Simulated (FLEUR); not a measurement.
# FeO2 (R-3m) in FLEUR: a series of runs

The runs below take FeO2 through single point, with PBEsol+U.

All numbers are computed with FLEUR MaX-R8.1 (later development tree); they aren't measurements. Logs are shortened: lines on timing, memory, paths and dates and some standing lists are left out, and cuts for length are marked.

### Step 1. The crystal as given

It takes space group R-3m (No. 166, trigonal). Conventional cell: a = 2.992 Å, b = 2.992 Å, c = 14.763 Å, α = 90.00°, β = 90.00°, γ = 120.00°. Around Fe (site symmetry -3m) lie 6 O at 1.98 Å. Around O (site symmetry 3m) lie 3 Fe at 1.98 Å.

The cell comes from a database or a generator and needn't be the stable form of this composition.

### Step 2. Single point, PBEsol+U, collinear spin, ferromagnetic start

Input file inp.xml:

```xml
<?xml version="1.0" encoding="UTF-8" standalone="no"?>
<fleurInput fleurInputVersion="0.39">
   <comment>
      FeO2                                                                                                
   </comment>
   <calculationSetup>
      <cutoffs Kmax="5.05" Gmax="15.7" GmaxXC="15.7" numbands="0"/>
      <scfLoop itmax="100" minDistance="0.0002" maxIterBroyd="50" imix="Anderson" alpha="0.05" precondParam="0.0" spinf="2.0" sdNocoIR="T"/>
      <coreElectrons ctail="T" frcor="F" kcrel="0" coretail_lmax="0"/>
      <xcFunctional name="PBEs" relativisticCorrections="F"/>
      <magnetism jspins="2"/>
      <soc l_soc="F" theta="0.0" phi="0.0" spav="F"/>
      <expertModes spex="0" secvar="F"/>
      <geometryOptimization l_f="F" forcealpha="1.0" forcemix="BFGS" epsdisp="0.00001" epsforce="0.00001"/>
      <ldaU l_linMix="F" mixParam="0.05" spinf="1.0"/>
   </calculationSetup>
   <cell>
      <bzIntegration valenceElectrons="28.0" mode="hist" fermiSmearingEnergy="0.00183747">
         <kPointListSelection listName="default-1"/>
         <!-- k-points included here -->
         <xi:include xmlns:xi="http://www.w3.org/2001/XInclude" href="kpts.xml"> </xi:include>
      </bzIntegration>
      <!-- symmetry operations included here -->
      <xi:include xmlns:xi="http://www.w3.org/2001/XInclude" href="sym.xml"> </xi:include>
      <bulkLattice scale="1.0">
         <bravaisMatrix>
            <row-1>    2.8267542211937697     1.6320273105005827     9.2996040022875288</row-1>
            <row-2>   -2.8267542211937697     1.6320273105005827     9.2996040022875288</row-2>
            <row-3>    0.0000000000000000    -3.2640546211901378     9.2996040022875288</row-3>
         </bravaisMatrix>
      </bulkLattice>
   </cell>
   <atomSpecies>
      <species name="Iron (Fe) 3.000" element="Fe" atomicNumber="26">
         <mtSphere radius="1.94" gridPoints="649" logIncrement="0.019"/>
         <atomicCutoffs lmax="8" lnonsphr="8"/>
         <electronConfig flipSpins="F">
            <coreConfig>(1s1/2) (2s1/2) (2p1/2) (2p3/2)</coreConfig>
            <valenceConfig>(3s1/2) (3p1/2) (3p3/2) (4s1/2) (3d3/2) (3d5/2)</valenceConfig>
            <stateOccupation state="(3d3/2)" spinUp="1.5" spinDown="0.9"/>
            <stateOccupation state="(3d5/2)" spinUp="3.0" spinDown="0.6"/>
         </electronConfig>
         <energyParameters s="4" p="4" d="3" f="4"/>
         <ldaU l="2" U="5" J="0.0" l_amf="F"/>
         <lo type="SCLO" l="0" n="3" eDeriv="0"/>
         <lo type="SCLO" l="1" n="3" eDeriv="0"/>
         <lo type="SCLO" l="1" n="3" eDeriv="1"/>
         <lo type="SCLO" l="3" n="4" eDeriv="2"/>
      </species>
      <species name="Oxygen (O)" element="O" atomicNumber="8">
         <mtSphere radius="1.49" gridPoints="497" logIncrement="0.021"/>
         <atomicCutoffs lmax="8" lnonsphr="8"/>
         <electronConfig flipSpins="F">
            <coreConfig>(1s1/2)</coreConfig>
            <valenceConfig>(2s1/2) (2p1/2) (2p3/2)</valenceConfig>
            <stateOccupation state="(2p1/2)" spinUp="0.666667" spinDown="0.666667"/>
            <stateOccupation state="(2p3/2)" spinUp="1.333333" spinDown="1.333333"/>
         </electronConfig>
         <energyParameters s="2" p="2" d="3" f="4"/>
         <lo type="SCLO" l="0" n="2" eDeriv="2"/>
         <lo type="SCLO" l="1" n="2" eDeriv="2"/>
         <lo type="SCLO" l="2" n="3" eDeriv="2"/>
      </species>
   </atomSpecies>
   <atomGroups>
      <atomGroup species="Iron (Fe) 3.000">
         <relPos label="                   1">1.000/2.000 1.000/2.000 1.000/2.000</relPos>
         <force calculate="T" relaxXYZ="TTT"/>
      </atomGroup>
      <atomGroup species="Oxygen (O)">
         <relPos label="                   2">.2320840000 .2320840000 .2320840000</relPos>
         <relPos label="                   3">-.2320840000 -.2320840000 -.2320840000</relPos>
         <force calculate="T" relaxXYZ="TTT"/>
      </atomGroup>
   </atomGroups>
   <output dos="F" band="F" slice="F">
      <checks vchk="F" cdinf="F"/>
      <bandDOS minEnergy="-.5*Htr" maxEnergy="0.5*Htr" sigma="0.015" storeEVData="T"/>
      <vacuumDOS vacdos="F" integ="F" star="F" nstars="0" locx1="0.0" locy1="0.0" locx2="0.0" locy2="0.0" nstm="0" tworkf="0.0"/>
      <unfoldingBand unfoldBand="F" supercellX="1" supercellY="1" supercellZ="1"/>
      <plotting iplot="0" polar="F">
         <plot TwoD="T" vec1="  1.0  0.0  0.0" vec2="  0.0  1.0  0.0" vec3="  0.0  0.0  1.0" zero="  0.0  0.0  0.0" file="plot"/>
      </plotting>
      <chargeDensitySlicing numkpt="0" minEigenval="0.0" maxEigenval="0.0" nnne="0" pallst="F"/>
      <specialOutput eonly="F"/>
      <moessbauerParams electricFieldGradient="T" isomerShift="T" coreHyperfine="T" valenceHyperfine="T"/>
      <magneticCircularDichroism mcd="F" energyLo="-10.0" energyUp="0.0"/>
   </output>
  <!-- We include the file relax.xml here to enable relaxations (see documentation) -->
  <xi:include xmlns:xi="http://www.w3.org/2001/XInclude" href="relax.xml"> <xi:fallback/> </xi:include>
</fleurInput>
```

Input file crystal.txt:

```
FeO2
&input cartesian=F /
1.4958539147  0.8636316603  4.9211385085
-1.4958539147  0.8636316603  4.9211385085
0.0000000000  -1.7272633207  4.9211385085
1.8897261246
1.0 1.0 1.0

3
26 0.5000000000  0.5000000000  0.5000000000 : 3.000
8 0.2320840000  0.2320840000  0.2320840000
8 0.7679160000  0.7679160000  0.7679160000

&kpt div1=8 div2=8 div3=8 gamma=T /
```

Potentials or basis: all-electron, FLAPW.

Run with:

```sh
$ inpgen -f crystal.txt -profile fastHighL
$ # inp.xml edited to the form shown
$ fleur_MPI
```

The log of the run:

```text
Welcome to FLEUR        (www.flapw.de)
      MaX-Release 8.1          (www.max-centre.eu)

 ========== k-point set info ==========
 Selected k-point list: default-1
 k-point list type: mesh
 8 x 8 x 8
 Number of k points: 65

 ------------Calculation Setup---------------------------
 Number of MPI-tasks      :            1
 Number of PE/node        :            1
 Number of OMP-threads    :            1
 Most efficient MPI parallelization for:
           1           5          13          65
 Additional eigenvalue parallelization possible
 Number of basis functions:          662
 Approximate size of matrices (H+S) per k-point:         0.007 GB
 --------------------------------------------------------
 no density matrix found ... skipping LDA+U
 Reset of history
 Iteration:     1   Distance:      34.67747224 me/bohr^3
 Iteration:     2   Distance:      27.39142263 me/bohr^3
 Iteration:     3   Distance:      23.78206924 me/bohr^3
 Iteration:     4   Distance:      22.43019649 me/bohr^3
 Iteration:     5   Distance:      17.81963087 me/bohr^3
 Iteration:     6   Distance:       5.50607958 me/bohr^3
 Iteration:     7   Distance:       3.54366758 me/bohr^3
 Iteration:     8   Distance:       1.04904576 me/bohr^3
 Iteration:     9   Distance:       1.06030071 me/bohr^3
 Iteration:    10   Distance:       0.31949939 me/bohr^3
 Iteration:    11   Distance:       0.30097352 me/bohr^3
 Iteration:    12   Distance:       0.16503021 me/bohr^3
 Iteration:    13   Distance:       0.05471519 me/bohr^3
 Iteration:    14   Distance:       0.04627510 me/bohr^3
 Iteration:    15   Distance:       0.00744811 me/bohr^3
 Iteration:    16   Distance:       0.00906010 me/bohr^3
 Iteration:    17   Distance:       0.00156295 me/bohr^3
 Iteration:    18   Distance:       0.00097255 me/bohr^3
 Iteration:    19   Distance:       0.00020670 me/bohr^3
 Iteration:    20   Distance:       0.00014850 me/bohr^3

 ********************************************************************
 Run finished successfully
 Stop message:
   all done
 ********************************************************************
```

It took 5.8 min on 1 thread of Arm Neoverse V1, shared host; peak memory 0.13 GiB.

What came out:

| Quantity | Value |
| --- | --- |
| Free energy | -38681.2939 eV |
| Band gap on the k mesh | none (metal or under the smearing width) |
| Net moment | 4.00 μB per cell |
| Site moments | Fe +3.85; O +0.00 μB |
| Valence electrons inside the program's atomic spheres | Fe 13.59; O 4.73 (radii Fe 1.94, O 1.49 bohr) |

Eigenvalues of the final occupation matrices:
| site | spin | trace | eigenvalues |
| --- | --- | --- | --- |
| atom type 1 | 1 | 4.51 | 0.86 0.86 0.93 0.93 0.93 |
| atom type 1 | 2 | 0.71 | 0.06 0.06 0.07 0.26 0.26 |

Core levels (eV from the Fermi level):
```tsv
atom	levels
1 Fe	1s1/2 -6985.4, 2s1/2 -815.1, 2p1/2 -702.3, 2p3/2 -689.9
2 O	1s1/2 -503.5
3 O	1s1/2 -503.5
```

Caveat: a cell with one magnetic atom can't hold antiferromagnetic order, which such compounds often take.

### Step 3. Single point, PBEsol+U, collinear spin, ferromagnetic start

inp.xml, as its differences from that of step 2:

```diff
@@ -43,3 +43,3 @@
          <energyParameters s="4" p="4" d="3" f="4"/>
-         <ldaU l="2" U="5" J="0.0" l_amf="F"/>
+         <ldaU l="2" U="6" J="0.0" l_amf="F"/>
          <lo type="SCLO" l="0" n="3" eDeriv="0"/>
```

crystal.txt is that of step 2.

Potentials or basis: all-electron, FLAPW.

Run with:

```sh
$ inpgen -f crystal.txt -profile fastHighL
$ # inp.xml edited to the form shown
$ fleur_MPI
```

The log of the run:

```text
Welcome to FLEUR        (www.flapw.de)
      MaX-Release 8.1          (www.max-centre.eu)

 ========== k-point set info ==========
 Selected k-point list: default-1
 k-point list type: mesh
 8 x 8 x 8
 Number of k points: 65

 ------------Calculation Setup---------------------------
 Number of MPI-tasks      :            1
 Number of PE/node        :            1
 Number of OMP-threads    :            1
 Most efficient MPI parallelization for:
           1           5          13          65
 Additional eigenvalue parallelization possible
 Number of basis functions:          662
 Approximate size of matrices (H+S) per k-point:         0.007 GB
 --------------------------------------------------------
 no density matrix found ... skipping LDA+U
 Reset of history
 Iteration:     1   Distance:      34.67747224 me/bohr^3
 Iteration:     2   Distance:      27.59108179 me/bohr^3
 Iteration:     3   Distance:      24.68002235 me/bohr^3
 Iteration:     4   Distance:      23.53788031 me/bohr^3
 Iteration:     5   Distance:      18.08713066 me/bohr^3
 Iteration:     6   Distance:       5.85393646 me/bohr^3
 Iteration:     7   Distance:       3.70423755 me/bohr^3
 Iteration:     8   Distance:       1.14625240 me/bohr^3
 Iteration:     9   Distance:       1.13227355 me/bohr^3
 Iteration:    10   Distance:       0.46627049 me/bohr^3
 Iteration:    11   Distance:       0.38542262 me/bohr^3
 Iteration:    12   Distance:       0.18084371 me/bohr^3
 Iteration:    13   Distance:       0.11274487 me/bohr^3
 Iteration:    14   Distance:       0.03519256 me/bohr^3
 Iteration:    15   Distance:       0.01479007 me/bohr^3
 Iteration:    16   Distance:       0.01027920 me/bohr^3
 Iteration:    17   Distance:       0.00236627 me/bohr^3
 Iteration:    18   Distance:       0.00177413 me/bohr^3
 Iteration:    19   Distance:       0.00047288 me/bohr^3
 Iteration:    20   Distance:       0.00017415 me/bohr^3

 ********************************************************************
 Run finished successfully
 Stop message:
   all done
 ********************************************************************
```

out.xml (last iteration):

```text
<iteration numberForCurrentRun="   20" overallNumber="   20">
         <energyParameters units="Htr">
            <atomicEP atomType="1" spin="1" branch="4s" branchLowest="-3.20" branchHighest="2.87" value="-0.1759096285"/>
            <atomicEP atomType="1" spin="1" branch="4p" branchLowest="-1.92" branchHighest="3.53" value="-0.0514883386"/>
            <atomicEP atomType="1" spin="1" branch="3d" branchLowest="-9.99" branchHighest="0.16" value="-0.0877081851"/>
            <atomicEP atomType="1" spin="1" branch="4f" branchLowest="-9.99" branchHighest="4.21" value="0.2563165886"/>
[... 168 lines left out ...]
            <chargeDensity spin="1" distance="0.0001281931"/>
            <chargeDensity spin="2" distance="0.0000800957"/>
            <overallChargeDensity distance="0.0001239664"/>
            <spinDensity distance="0.0001741548"/>
         </densityConvergence>
      </iteration>
```

Wall time 5.8 min (1 thread of Arm Neoverse V1, shared host); peak memory 0.13 GiB.

Results:

```yaml
Free_energy: -38680.8120 eV
Band_gap_on_the_k_mesh: none (metal or under the smearing width)
Net_moment: 4.00 μB per cell
Site_moments: Fe +3.94; O -0.03 μB
Valence_electrons_inside_the_program's_atomic_spheres: Fe 13.58; O 4.74 (radii Fe 1.94, O 1.49 bohr)
```

Levels at points of the mesh, in eV from the Fermi level:
Spin up:
```tsv
k point	band 12	band 13	band 14	band 15	band 16	band 17	band 18	band 19	band 20	band 21
(0.00, 0.00, 0.00)	-2.74	-1.15	-1.15	-0.80	0.39	0.39	5.74	8.98	12.76	16.81
(0.00, 0.00, 0.50)	-4.18	-3.96	-2.67	-1.74	-0.21	0.36	10.94	11.03	12.21	14.33
(0.00, 0.50, 0.50)	-4.36	-4.10	-2.72	-1.55	0.13	0.43	10.00	10.75	12.54	13.74
(0.50, 0.50, 0.50)	-2.26	-1.71	-1.18	-1.18	0.41	0.41	7.40	8.04	12.25	17.06
```
Spin down:
```
           k point  band 8  band 9  band 10  band 11  band 12  band 13  band 14  band 15  band 16  band 17
(0.00, 0.00, 0.00)   -4.10   -4.10    -1.24    -1.24    -0.72     1.91     1.91     2.99     4.02     4.02
(0.00, 0.00, 0.50)   -4.09   -3.39    -2.66    -2.47    -1.67     1.99     2.49     2.61     3.48     3.93
(0.00, 0.50, 0.50)   -4.26   -3.35    -2.72    -2.12    -1.49     1.91     2.49     2.62     3.53     3.96
(0.50, 0.50, 0.50)   -4.09   -3.88    -1.64    -1.27    -1.27     1.91     1.91     2.95     4.03     4.03
```

Eigenvalues of the final occupation matrices:
```
       site  spin  trace               eigenvalues
atom type 1     1   4.55  0.88 0.88 0.93 0.93 0.93
atom type 1     2   0.65  0.06 0.06 0.06 0.24 0.24
```

Core levels (eV from the Fermi level):
| atom | levels |
| --- | --- |
| 1 Fe | 1s1/2 -6985.4, 2s1/2 -815.1, 2p1/2 -702.3, 2p3/2 -689.9 |
| 2 O | 1s1/2 -503.3 |
| 3 O | 1s1/2 -503.3 |

Caveat: a cell with one magnetic atom can't hold antiferromagnetic order, which such compounds often take. The state reached can hang on the start; a lower one may exist.
